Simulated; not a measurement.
# In (I4/mmm): notebook

One crystal, In, is run at these levels: LDA; tasks: single point, equation of state.

Everything below comes from runs of the program. Logs are shortened: lines on timing, memory, paths and dates and some standing lists are left out, and cuts for length are marked.

## 1. The crystal as given

It takes space group I4/mmm (No. 139, tetragonal). The conventional cell has a = 3.251 Å, b = 3.251 Å, c = 4.947 Å, α = 90.00°, β = 90.00°, γ = 90.00°. In (site symmetry 4/mmm) is surrounded by 12 In at 3.25 to 3.38 Å.

## 2. Single point, LDA, 24.57 Å³/atom (volume scaled by 0.94)

input.yaml reads:

```yaml
crystal:
  lattice:
    - [-1.5922878321, 1.5922878321, 2.4232021571]
    - [1.5922878321, -1.5922878321, 2.4232021571]
    - [1.5922878321, 1.5922878321, -2.4232021571]
  atoms:
    - { symbol: In, position: [0.0, 0.0, 0.0] }
kpoints:
  mp_grid: { grid: [11, 11, 11] }
scf:
  occupations: { method: fermi_dirac, width: 0.05 }
hamiltonian:
  xc: lda
  pseudopotentials: { kind: all_electron, lapw: { basis_error: 0.001 } }
output:
  forces: true
  stress: true
  eigenvalues: true
```

Potentials or basis: all-electron LAPW, scalar-relativistic.

On the command line:

```bash
$ dft run input.yaml --threads 1 --pin off --max-ram 3072MiB --backend cpu --events-out ev --progress --plain --runs-dir out
```

Standard output:

```text
Warning: RAYON_NUM_THREADS=1 ignored (pool sized by the plan → 1); use --threads N
LAPW: plane waves up to 7.040 Å⁻¹, error target 1.0e-3 eV per atom; small_component_spin mean_spin; In in spheres of 1.592 Å, 21 of its electrons in bands, Dirac shells [] (how accurate: hamiltonian.pseudopotentials.lapw.basis_error, Limitations)
Engine: dft, x86_64-unknown-linux-gnu
Pseudopotentials: kind: all_electron
Pseudopotential: In, LAPW, valence charge 21, lapw/all_electron/scalar/gaussian/In, Koelling and Harmon's equation, gaussian nucleus
Functional definition: SPW92
  exchange = slater_x
  correlation = pw_c
Crystal: 1 atoms, lattice volume = 24.575 Å³
Basis set: ecut = 188.8408715240937 eV, 145 PW (Γ), exchange–correlation at level 2
Bands: 15, of which v1, the nominal top of the filled ones, is band 11 counted from 1 (10 counted from 0)
Symmetry: 16 space group operations
Space group: I4/mmm (ITA 139), of the structure as read, at distance tolerance 2.9e-5 Å
k-points: 126 of 1331
Non-local potential: In, projectors of the file, none
Initial density: superposition of atomic densities (chi_scale 0.1, normalization cell)
Initial wavefunctions: plane waves of lowest kinetic energy (no species holds an atomic orbital)
Functional: x = slater, c = lda
iter 1 solved again at ethr=3.31e-5 eV; its pass at ethr=1.00e-1 eV (dr2=6.95e-3 eV) is discarded
SCF iter   1: F=—  HF=-159905.494077 eV  |F-HF|=—  |Δ(HF+E_count)|=         —  Δρ=6.48e-3  dr2=7.01e-3  ethr=3.31e-5  ⟨swp⟩=3.6  Hψ=13684  notcnv=0
preconditioner: auto → Kerker (q_TF=auto, 2.658 Å⁻¹)  [metal: Δε(μ)=0.108 eV  Ē_g=19.654 eV  σ=0.050 eV  W_gap=0.46  n_scr=10 (ndim 8)  ℏωp=27.0 eV  f_vac=0.000  D(μ)=0.39/eV (n_scr^D=0)]
SCF iter   2: F=—  HF=-159905.458422 eV  |F-HF|=—  |Δ(HF+E_count)|=   3.57e-2  Δρ=3.47e-3  dr2=2.48e-3  ethr=3.31e-5  ⟨swp⟩=2.0  Hψ=5544  notcnv=0
SCF iter   3: F=—  HF=-159905.455476 eV  |F-HF|=—  |Δ(HF+E_count)|=   2.95e-3  Δρ=2.36e-3  dr2=1.28e-3  ethr=1.18e-5  ⟨swp⟩=2.0  Hψ=5365  notcnv=0
SCF iter   4: F=—  HF=-159905.454993 eV  |F-HF|=—  |Δ(HF+E_count)|=   4.84e-4  Δρ=1.00e-3  dr2=2.83e-4  ethr=6.08e-6  ⟨swp⟩=2.0  Hψ=5368  notcnv=0
iter 5 solved again at ethr=6.04e-8 eV; its pass at ethr=1.35e-6 eV (dr2=1.27e-5 eV) is discarded
SCF iter   5: F=—  HF=-159905.455039 eV  |F-HF|=—  |Δ(HF+E_count)|=   4.60e-5  Δρ=2.03e-4  dr2=1.27e-5  ethr=6.04e-8  ⟨swp⟩=2.0  Hψ=9092  notcnv=0
SCF iter   6: F=—  HF=-159905.455039 eV  |F-HF|=—  |Δ(HF+E_count)|=   6.58e-7  Δρ=5.20e-5  dr2=6.62e-7  ethr=6.04e-8  ⟨swp⟩=2.0  Hψ=5365  notcnv=0
SCF iter   7: F=-159905.455039 eV  HF=-159905.455039 eV  |F-HF|=3.61e-9  |Δ(HF+E_count)|=   1.37e-8  Δρ=1.30e-5  dr2=5.95e-8  ethr=3.15e-9  ⟨swp⟩=2.0  Hψ=5365  notcnv=0
SCF 1 converged in 7 iterations: F = -159905.455039 eV  dr2 = 5.95e-8
SCF converged after 7 iterations
Free energy (F): -159905.455039 eV
Harris-Foulkes:  -159905.455039 eV  (|F-HF|=3.61e-9)
Internal energy: -159905.451506 eV  (E = F + TS)
E sigma→0 (E₀):  -159905.453273 eV
Entropy (-TS):   -0.003534 eV (-3.534 meV/atom)
Fermi energy:    14.320494 eV
--- Per-component energies (eV) ---
  E_band       = -528.895972
  E_kinetic    = 167794.818161
  E_xc         = -4210.771442
  E_electrostatic = -323489.498224  (all electrons and nuclei)
  E_smearing   = -0.003534  (= −TS)
  E_closure    = 0.000000  (closes the sum)
  E_atoms      = -159902.245388  (free atoms, spherical and without spin; not in F)
  Σ components = -159905.455039   (vs F -159905.455039, Δ=0.00e0)
  Basis errors (estimates in eV, not in F): energy 2.2e-4 per atom: plane waves 2.1e-4 (1.1e-4 summed), levels above the bands 2.2e-121, relativity 1.8e-9, radial functions 2.5e-6, core shells 2.2e-9; eigenvalues (radial functions only) 1.8e-5; not estimated: angular momenta, meshes, grids; target (lapw.basis_error) 1.0e-3; muffin-tin radii In 1.592 Å
--- Forces (eV/Å), atoms counted from 1 ---
  atom   1  In    -0.00000000    -0.00000000     0.00000000
  max |Σ_I F_I| component: 1.97e-31 eV/Å
--- Stress (GPa, compression-positive) ---
        0.260970       0.000000      -0.000000
        0.000000       0.260970       0.000000
       -0.000000       0.000000      -0.240941
  P = ⅓ Tr σ = 0.0937 GPa (0.937 kbar)
--- Band table (eV; the first three rows and the last of 126) ---
  k-point 0: bands = ["-100.8005", "-59.3934", "-59.3855", "-59.3855", "-0.3958", "-0.2682", "-0.2682", "-0.1679", "-0.0465", "4.2707", "25.2757", "25.2757", "25.4676", "26.1029", "28.8679"]
  k-point 1: bands = ["-100.8004", "-59.3936", "-59.3864", "-59.3861", "-0.3542", "-0.2914", "-0.2430", "-0.1582", "-0.0638", "4.5366", "23.8611", "24.0513", "24.4287", "25.2042", "30.1511"]
  k-point 2: bands = ["-100.8002", "-59.3944", "-59.3888", "-59.3875", "-0.3536", "-0.2390", "-0.1800", "-0.1733", "-0.0719", "5.3440", "21.7601", "22.0011", "22.8382", "23.9560", "26.1980"]
  k-point 125: bands = ["-100.7998", "-59.4022", "-59.3893", "-59.3887", "-0.5836", "-0.4493", "0.0619", "0.0886", "0.1093", "11.4281", "11.5684", "17.7749", "19.2998", "22.9905", "24.4865"]
```

Wall time 8.9 s (1 thread of Intel Xeon Platinum 8488C (Sapphire Rapids), shared host); peak memory 0.34 GiB.

Results:

- Free energy: -159905.4550 eV
- Pressure: 0.1 GPa
- Band gap on the k mesh: none (metal or under the smearing width)

## 3. Single point, LDA, 25.10 Å³/atom (volume scaled by 0.96)

input.yaml, as its differences from that of step 2:

```diff
@@ -2,5 +2,5 @@
   lattice:
-    - [-1.5922878321, 1.5922878321, 2.4232021571]
-    - [1.5922878321, -1.5922878321, 2.4232021571]
-    - [1.5922878321, 1.5922878321, -2.4232021571]
+    - [-1.6035014962, 1.6035014962, 2.4402675233]
+    - [1.6035014962, -1.6035014962, 2.4402675233]
+    - [1.6035014962, 1.6035014962, -2.4402675233]
   atoms:
```

Potentials or basis: all-electron LAPW, scalar-relativistic.

On the command line:

```bash
$ dft run input.yaml --threads 1 --pin off --max-ram 3072MiB --backend cpu --events-out ev --progress --plain --runs-dir out
```

Run time: 6.8 s. Hardware: 1 thread of Intel Xeon Platinum 8488C (Sapphire Rapids), shared host; peak memory 0.34 GiB.

The run converged. Its results:

- Free energy: -159905.4537 eV
- Pressure: -0.9 GPa
- Band gap on the k mesh: none (metal or under the smearing width)

## 4. Single point, LDA, 25.62 Å³/atom (volume scaled by 0.98)

input.yaml, as its differences from that of step 3:

```diff
@@ -2,5 +2,5 @@
   lattice:
-    - [-1.6035014962, 1.6035014962, 2.4402675233]
-    - [1.6035014962, -1.6035014962, 2.4402675233]
-    - [1.6035014962, 1.6035014962, -2.4402675233]
+    - [-1.6145604767, 1.6145604767, 2.4570974863]
+    - [1.6145604767, -1.6145604767, 2.4570974863]
+    - [1.6145604767, 1.6145604767, -2.4570974863]
   atoms:
```

On the command line:

```bash
$ dft run input.yaml --threads 1 --pin off --max-ram 3072MiB --backend cpu --events-out ev --progress --plain --runs-dir out
```

Wall time 6.6 s (1 thread of Intel Xeon Platinum 8488C (Sapphire Rapids), shared host); peak memory 0.33 GiB.

Results (log left out):

- Free energy: -159905.4493 eV
- Pressure: -1.8 GPa
- Band gap on the k mesh: none (metal or under the smearing width)

## 5. Single point, LDA, 26.14 Å³/atom

input.yaml, as its differences from that of step 4:

```diff
@@ -2,5 +2,5 @@
   lattice:
-    - [-1.6145604767, 1.6145604767, 2.4570974863]
-    - [1.6145604767, -1.6145604767, 2.4570974863]
-    - [1.6145604767, 1.6145604767, -2.4570974863]
+    - [-1.62547, 1.62547, 2.4737]
+    - [1.62547, -1.62547, 2.4737]
+    - [1.62547, 1.62547, -2.4737]
   atoms:
```

On the command line:

```bash
$ dft run input.yaml --threads 1 --pin off --max-ram 3072MiB --backend cpu --events-out ev --progress --plain --runs-dir out
```

Run time: 6.6 s. Hardware: 1 thread of Intel Xeon Platinum 8488C (Sapphire Rapids), shared host; peak memory 0.34 GiB.

The run converged. Its results:

| Quantity | Value |
| --- | --- |
| Free energy | -159905.4423 eV |
| Pressure | -2.5 GPa |
| Band gap on the k mesh | none (metal or under the smearing width) |

## 6. Single point, LDA, 26.67 Å³/atom (volume scaled by 1.02)

input.yaml, as its differences from that of step 5:

```diff
@@ -2,5 +2,5 @@
   lattice:
-    - [-1.62547, 1.62547, 2.4737]
-    - [1.62547, -1.62547, 2.4737]
-    - [1.62547, 1.62547, -2.4737]
+    - [-1.6362350157, 1.6362350157, 2.4900825966]
+    - [1.6362350157, -1.6362350157, 2.4900825966]
+    - [1.6362350157, 1.6362350157, -2.4900825966]
   atoms:
```

Potentials or basis: all-electron LAPW, scalar-relativistic.

On the command line:

```bash
$ dft run input.yaml --threads 1 --pin off --max-ram 3072MiB --backend cpu --events-out ev --progress --plain --runs-dir out
```

Wall time 6.9 s (1 thread of Intel Xeon Platinum 8488C (Sapphire Rapids), shared host); peak memory 0.33 GiB.

The run converged. Its results:

* Free energy: -159905.4329 eV
* Pressure: -3.2 GPa
* Band gap on the k mesh: none (metal or under the smearing width)

## 7. Single point, LDA, 27.19 Å³/atom (volume scaled by 1.04)

input.yaml, as its differences from that of step 6:

```diff
@@ -2,5 +2,5 @@
   lattice:
-    - [-1.6362350157, 1.6362350157, 2.4900825966]
-    - [1.6362350157, -1.6362350157, 2.4900825966]
-    - [1.6362350157, 1.6362350157, -2.4900825966]
+    - [-1.6468602161, 1.6468602161, 2.5062524172]
+    - [1.6468602161, -1.6468602161, 2.5062524172]
+    - [1.6468602161, 1.6468602161, -2.5062524172]
   atoms:
```

On the command line:

```bash
$ dft run input.yaml --threads 1 --pin off --max-ram 3072MiB --backend cpu --events-out ev --progress --plain --runs-dir out
```

It took 6.5 s on 1 thread of Intel Xeon Platinum 8488C (Sapphire Rapids), shared host; peak memory 0.33 GiB.

It converged, with:

```
Free energy            : -159905.4215 eV
Pressure               : -3.8 GPa
Band gap on the k mesh : none (metal or under the smearing width)
```

## 8. Single point, LDA, 27.71 Å³/atom (volume scaled by 1.06)

input.yaml, as its differences from that of step 7:

```diff
@@ -2,5 +2,5 @@
   lattice:
-    - [-1.6468602161, 1.6468602161, 2.5062524172]
-    - [1.6468602161, -1.6468602161, 2.5062524172]
-    - [1.6468602161, 1.6468602161, -2.5062524172]
+    - [-1.6573500545, 1.6573500545, 2.5222162388]
+    - [1.6573500545, -1.6573500545, 2.5222162388]
+    - [1.6573500545, 1.6573500545, -2.5222162388]
   atoms:
```

On the command line:

```bash
$ dft run input.yaml --threads 1 --pin off --max-ram 3072MiB --backend cpu --events-out ev --progress --plain --runs-dir out
```

Run time: 5.8 s. Hardware: 1 thread of Intel Xeon Platinum 8488C (Sapphire Rapids), shared host; peak memory 0.34 GiB.

It converged, with:

```yaml
Free_energy: -159905.4084 eV
Pressure: -4.3 GPa
Band_gap_on_the_k_mesh: none (metal or under the smearing width)
```

## 9. Equation of state, LDA

Potentials or basis: all-electron LAPW, scalar-relativistic.

This step only gathers the single runs of the series.

What came out:

```yaml
Equilibrium_volume: "24.62 Å³/atom (rough: see the caveat)"
Bulk_modulus_at_fixed_shape_and_positions: 49 GPa (rough)
```

Energy against volume, from the lowest point:
| volume (Å³/atom) | energy (meV/atom) |
| --- | --- |
| 24.575 | 0.00 |
| 25.098 | 1.35 |
| 25.621 | 5.73 |
| 26.144 | 12.75 |
| 26.666 | 22.10 |
| 27.189 | 33.49 |
| 27.712 | 46.67 |

Caveat: the minimum lies near or beyond the end of the volumes run; the cell was scaled at fixed shape and fractional positions, which overstates the stiffness of a crystal with free parameters, most of all of layers and chains.
